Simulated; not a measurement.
A plane-wave DFT run (scalar-relativistic PAW potentials unless the input names others): input and command.

```yaml
crystal:
  lattice:
    - [4.0428637855, 0.0, 0.0]
    - [0.0, 4.0428637855, 0.0]
    - [0.0, 0.0, 4.0428637855]
  atoms:
    - { symbol: K, position: [0.0, 0.0, 0.0] }
    - { symbol: V, position: [0.5, 0.5, 0.5], spin: 2.48 }
    - { symbol: F, position: [0.5, 0.5, 0.0] }
    - { symbol: F, position: [0.0, 0.5, 0.5] }
    - { symbol: F, position: [0.5, 0.0, 0.5] }
basis:
  ecutwfc: 500
kpoints:
  mp_grid: { grid: [8, 8, 8] }
hamiltonian:
  xc: r2scan
scf:
  occupations: { method: methfessel_paxton, width: 1.0 }
  max_iter: 60
output:
  forces: true
  eigenvalues: true
  stress: true
magnetization:
  spin_polarized: true
```

```bash
dft run input.yaml --threads 1 --pin off --max-ram 2560MiB --backend cpu --events-out ev --progress --plain --runs-dir out
```

Abridged log:
```
Basis set: ecut = 500 eV, 1743 PW (Γ), exchange–correlation on 120×120×120 points (64 copies of the dense FFT grid, shifted against one another)
Bands: 31, of which v1, the nominal top of the filled ones, is band 22 counted from 1 (21 counted from 0)
Symmetry: 48 space group operations
k-points: 35 of 512
SCF iter   1: F=—  HF=-6902.118480 eV  |F-HF|=—  |Δ(HF+E_count)|=         —  Δρ=1.46e-1 (↑1.46e-1 ↓1.09e-1) dr2=4.04e1  dr2_τ=2.74e-1  dr2_m=5.32e-1  M=2.990 μB ∫|m|=3.189 μB  β_m=1.00  ethr=3.10e-3  ⟨swp⟩=5.3  Hψ=8707  notcnv=0
spin=Collinear: Kerker preconditioning applied to the charge; magnetization (m = ρ↑ − ρ↓) channel mixes plain (no charge-response kernel on spin).
SCF iter   2: F=—  HF=-6895.597953 eV  |F-HF|=—  |Δ(HF+E_count)|=    6.52e0  S|Δr|=    0.00e0  Δρ=4.70e-2 (↑4.70e-2 ↓3.18e-2) dr2=4.40e0  dr2_τ=9.72e-2  dr2_m=1.27e-1  M=3.029 μB ∫|m|=3.115 μB  β_m=1.00  ethr=3.10e-3  ⟨swp⟩=2.0  Hψ=4800  notcnv=0  defer=89  κ⁻¹=1.0e0(r=1)
SCF iter   3: F=—  HF=-6895.224955 eV  |F-HF|=—  |Δ(HF+E_count)|=   3.73e-1  S|Δr|=    0.00e0  Δρ=2.69e-2 (↑2.69e-2 ↓1.84e-2) dr2=1.29e0  dr2_τ=1.23e-2  dr2_m=3.46e-2  M=3.010 μB ∫|m|=3.067 μB  β_m=1.00  ethr=3.10e-3  ⟨swp⟩=2.5  Hψ=4081  notcnv=0  defer=84  κ⁻¹=3.7e-3(r=2)
SCF iter   4: F=—  HF=-6895.219143 eV  |F-HF|=—  |Δ(HF+E_count)|=   5.81e-3  S|Δr|=    0.00e0  Δρ=1.87e-2 (↑1.87e-2 ↓1.10e-2) dr2=3.30e-1  dr2_τ=1.51e-2  dr2_m=1.92e-2  M=3.014 μB ∫|m|=3.053 μB  β_m=0.30  ethr=3.00e-3  ⟨swp⟩=2.0  Hψ=4695  notcnv=0  defer=49  κ⁻¹=2.7e-4(r=3)
SCF iter   5: F=—  HF=-6895.311755 eV  |F-HF|=—  |Δ(HF+E_count)|=   9.26e-2  S|Δr|=    0.00e0  Δρ=6.50e-3 (↑6.50e-3 ↓4.08e-3) dr2=4.11e-2  dr2_τ=1.93e-3  dr2_m=3.69e-3  M=3.006 μB ∫|m|=3.047 μB  β_m=1.00  ethr=7.68e-4  ⟨swp⟩=2.4  Hψ=3667  notcnv=0  defer=24  κ⁻¹=1.1e-4(r=4)
SCF iter   6: F=—  HF=-6895.401032 eV  |F-HF|=—  |Δ(HF+E_count)|=   8.93e-2  S|Δr|=    0.00e0  Δρ=3.14e-3 (↑3.14e-3 ↓2.83e-3) dr2=1.06e-2  dr2_τ=3.21e-4  dr2_m=1.05e-3  M=3.044 μB ∫|m|=3.084 μB  β_m=1.00  ethr=9.57e-5  ⟨swp⟩=2.5  Hψ=3373  notcnv=0  defer=24  κ⁻¹=4.8e-5(r=5)
SCF iter   7: F=—  HF=-6895.421128 eV  |F-HF|=—  |Δ(HF+E_count)|=   2.01e-2  S|Δr|=    0.00e0  Δρ=1.04e-3 (↑8.65e-4 ↓1.04e-3) dr2=9.60e-4  dr2_τ=7.74e-5  dr2_m=5.81e-5  M=3.038 μB ∫|m|=3.077 μB  β_m=0.30  ethr=2.46e-5  ⟨swp⟩=2.1  Hψ=3600  notcnv=0  defer=24  κ⁻¹=2.8e-6(r=6)
SCF iter   8: F=—  HF=-6895.434479 eV  |F-HF|=—  |Δ(HF+E_count)|=   1.34e-2  S|Δr|=    0.00e0  Δρ=4.40e-4 (↑4.40e-4 ↓4.21e-4) dr2=1.38e-4  dr2_τ=1.08e-5  dr2_m=6.41e-5  M=3.036 μB ∫|m|=3.074 μB  β_m=1.20  ethr=2.23e-6  ⟨swp⟩=2.0  Hψ=3931  notcnv=0  defer=24
Mixer restart at iter 8: flushing history
spin-set hold released at iteration 8 (site moments contracting): the magnetisation degrees of freedom join the quasi-Newton model from the next iteration; the mixer history was flushed
   ...
SCF iter  10: F=—  HF=-6895.443581 eV  |F-HF|=—  |Δ(HF+E_count)|=   3.16e-3  S|Δr|=    0.00e0  Δρ=1.83e-4 (↑1.83e-4 ↓1.80e-4) dr2=4.54e-5  dr2_τ=1.79e-6  dr2_m=6.30e-7  M=3.034 μB ∫|m|=3.071 μB  β_m=1.20  ethr=1.60e-7  ⟨swp⟩=2.0  Hψ=3884  notcnv=0  defer=24  κ⁻¹=9.3e-2(r=2)
SCF iter  11: F=—  HF=-6895.445498 eV  |F-HF|=—  |Δ(HF+E_count)|=   1.92e-3  S|Δr|=    0.00e0  Δρ=1.34e-4 (↑1.26e-4 ↓1.34e-4) dr2=2.42e-5  dr2_τ=9.57e-7  dr2_m=1.88e-7  M=3.034 μB ∫|m|=3.070 μB  β_m=1.20  ethr=1.05e-7  ⟨swp⟩=2.0  Hψ=3877  notcnv=0  defer=24  κ⁻¹=2.0e-2(r=3)
SCF iter  12: F=—  HF=-6895.445991 eV  |F-HF|=—  |Δ(HF+E_count)|=   4.93e-4  S|Δr|=    0.00e0  Δρ=3.72e-5 (↑3.14e-5 ↓3.72e-5) dr2=8.70e-7  dr2_τ=7.87e-8  dr2_m=2.97e-8  M=3.033 μB ∫|m|=3.069 μB  β_m=1.20  ethr=5.62e-8  ⟨swp⟩=2.0  Hψ=3887  notcnv=0  defer=24  κ⁻¹=2.1e-3(r=4)
SCF iter  13: F=—  HF=-6895.446030 eV  |F-HF|=—  |Δ(HF+E_count)|=   3.86e-5  S|Δr|=    0.00e0  Δρ=2.84e-5 (↑2.44e-5 ↓2.84e-5) dr2=5.61e-7  dr2_τ=3.84e-8  dr2_m=9.35e-9  M=3.033 μB ∫|m|=3.069 μB  β_m=1.20  ethr=2.02e-9  ⟨swp⟩=2.0  Hψ=3766  notcnv=0  defer=24  κ⁻¹=1.0e-3(r=5)
SCF iter  14: F=—  HF=-6895.446086 eV  |F-HF|=—  |Δ(HF+E_count)|=   5.70e-5  S|Δr|=    0.00e0  Δρ=1.23e-5 (↑1.22e-5 ↓1.23e-5) dr2=2.34e-7  dr2_τ=6.80e-9  dr2_m=1.41e-9  M=3.033 μB ∫|m|=3.069 μB  β_m=1.20  ethr=1.31e-9  ⟨swp⟩=2.0  Hψ=3878  notcnv=0  defer=24  κ⁻¹=2.1e-4(r=6)
SCF iter  15: F=—  HF=-6895.446093 eV  |F-HF|=—  |Δ(HF+E_count)|=   6.10e-6  S|Δr|=    0.00e0  Δρ=5.83e-6 (↑5.50e-6 ↓5.83e-6) dr2=8.74e-8  dr2_τ=1.47e-9  dr2_m=1.40e-9  M=3.033 μB ∫|m|=3.069 μB  β_m=1.20  ethr=2.33e-10  ⟨swp⟩=5.8  Hψ=8250  notcnv=0  κ⁻¹=1.4e-4(r=7)
SCF iter  16: F=—  HF=-6895.446094 eV  |F-HF|=—  |Δ(HF+E_count)|=   1.79e-6  S|Δr|=    0.00e0  Δρ=2.36e-6 (↑2.36e-6 ↓2.34e-6) dr2=2.34e-8  dr2_τ=2.91e-10  dr2_m=2.62e-10  M=3.033 μB ∫|m|=3.069 μB  β_m=1.20  ethr=2.03e-10  ⟨swp⟩=3.9  Hψ=7309  notcnv=0  κ⁻¹=1.4e-5(r=8)
SCF iter  17: F=-6895.446095 eV  HF=-6895.446095 eV  |F-HF|=7.71e-8  |Δ(HF+E_count)|=   5.77e-7  S|Δr|=    0.00e0  Δρ=1.56e-6 (↑1.48e-6 ↓1.56e-6) dr2=9.83e-9  dr2_τ=8.70e-11  dr2_m=8.96e-11  M=3.033 μB ∫|m|=3.069 μB  ethr=5.43e-11  ⟨swp⟩=3.9  Hψ=7168  notcnv=0
SCF 1 converged in 17 iterations: F = -6895.446095 eV  dr2 = 9.83e-9
this state was not tested for a lower state beside it, because cold or Methfessel-Paxton smearing, or corrected tetrahedra, fill the levels in a way that the test cannot read (fill_not_monotonic; see scf.lower_state_search)
SCF converged after 17 iterations
Magnetization: 3.0334 μB (23.0167 up, 19.9833 down)
Absolute magnetization: 3.0674 μB (∫|ρ↑−ρ↓|, with the PAW one-centre terms)
Spin contamination: 0.0031 ħ² per cell (⟨S²⟩ above its minimum at these occupations)
Per-site moments (μB) at R_I (Å): [(0.00318649, 1.17922876), (2.23006096, 0.83384065), (0.03892428, 0.83384065), (0.03892428, 0.83384065), (0.03892428, 0.83384065)]
Free energy (F): -6895.446095 eV
Harris-Foulkes:  -6895.446095 eV  (|F-HF|=7.71e-8)
Internal energy: -6895.647784 eV  (E = F + TS)
E sigma→0 (E₀):  -6895.496517 eV
Entropy (-TS):   0.201689 eV (40.338 meV/atom)
Fermi energy:    10.815311 eV
Step filling:    the computed levels leave a gap of 1.6269 eV = 1.6 smearing widths at the electron count; against every level under it full and every level over it empty, smearing changes F+E_penalty+E_count by +40.644 meV and its σ→0 estimate by -9.778 meV
--- Forces (eV/Å), atoms counted from 1 ---
  atom   1  K      0.00000000     0.00000000     0.00000000
  atom   2  V      0.00000000     0.00000000     0.00000000
  atom   3  F      0.00000000     0.00000000     0.00000000
  atom   4  F      0.00000000     0.00000000     0.00000000
  atom   5  F      0.00000000     0.00000000     0.00000000
--- Stress (GPa, compression-positive) ---
        5.538883       0.000000       0.000000
        0.000000       5.538883       0.000000
        0.000000       0.000000       5.538883
  P = ⅓ Tr σ = 5.5389 GPa (55.389 kbar)
```

What is wrong with this input?

The fault is a smearing of electronvolts (scf.occupations: {"method": "gaussian", "width": 0.02} → {"method": "methfessel_paxton", "width": 1.0}, the first being the value of the sound run). Setting it back cures it. The run converged all the same, with an energy at zero smearing 1.66 meV/atom below the reference's, pressure 5.54 GPa, largest force 0.000 eV/Å, gap on the mesh 1.63 eV, so convergence alone doesn't show that an input is right. A reference run from the same start on usual settings converged with pressure 5.64 GPa, largest force 0.000 eV/Å, gap on the mesh 1.62 eV.

Cost: of two timed runs behind this (inputs of 5 atoms), the shorter needed 30 s of wall time and the longer 34 s, on one thread (processor not recorded). Among them: r2SCAN single point, 30 s. The program was a development build.
